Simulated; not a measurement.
**Does relaxation matter for the field gradients of SiP2?**

Start: a COD entry, taken as it stands.

Space group Pa-3 (No. 205); a = 5.6820 Å.

| site | Wyckoff | site symmetry | x | y | z |
| --- | --- | --- | --- | --- | --- |
| Si | 4a | .-3. | 0.0000 | 0.0000 | 0.0000 |
| P | 8c | .3. | 0.3800 | 0.3800 | 0.3800 |

One atom of each set is listed.

Computed with an electronic-structure code: DFT, PBE, plane waves and PAW, scalar-relativistic, 420 eV cutoff, Γ-centred 6×6×6 k-points, Fermi–Dirac smearing 0.05 eV.

The largest force at the start is 1.5 eV/Å. Relaxing the ions at fixed cell moves them by 0.100 Å at most (atom 5, P) and 0.082 Å rms. End positions:

Si (0.0000, 0.0000, 0.0000)
P (0.3902, 0.3902, 0.3902)

| site | moved (Å) | first shell before | first shell after | V_zz before (10²¹ V/m²) | η before |
| --- | --- | --- | --- | --- | --- |
| Si | 0.000 | 6 P at 2.36 Å | 6 P at 2.39 Å | 0.018 | 0.00 |
| P | 0.100 | 1 P at 2.36 Å, 3 Si at 2.36 Å | 1 P at 2.16 Å, 3 Si at 2.39 Å | 7.27 | 0.00 |

(1) What are V_zz and η after the relaxation?

Results:

(1) 

```csv
site,V_zz after,η after,change of V_zz
Si,-0.054,0.00,-0.07
P,4.98,0.00,-2.29
```

The largest change of V_zz is on P, from 7.27 to 4.98. In per cent, |V_zz| changes by -31 on P (all sites that start above 2).

The run finds no gap above 0.1 eV (a metal, or nearly one), so the gradients can move by 10 % or more with the k-mesh.

Run times: of two timed runs behind this (inputs of 12 atoms), the shorter took 15 s of wall time and the longer 46 s, on one thread of Intel Xeon Platinum 8488C (Sapphire Rapids). Launch command: `dft run input.yaml --threads 1 --pin off --max-ram 2560MiB --backend cpu --events-out ev --progress --plain --runs-dir out`. The hosts were shared with other jobs. The program was a development build.
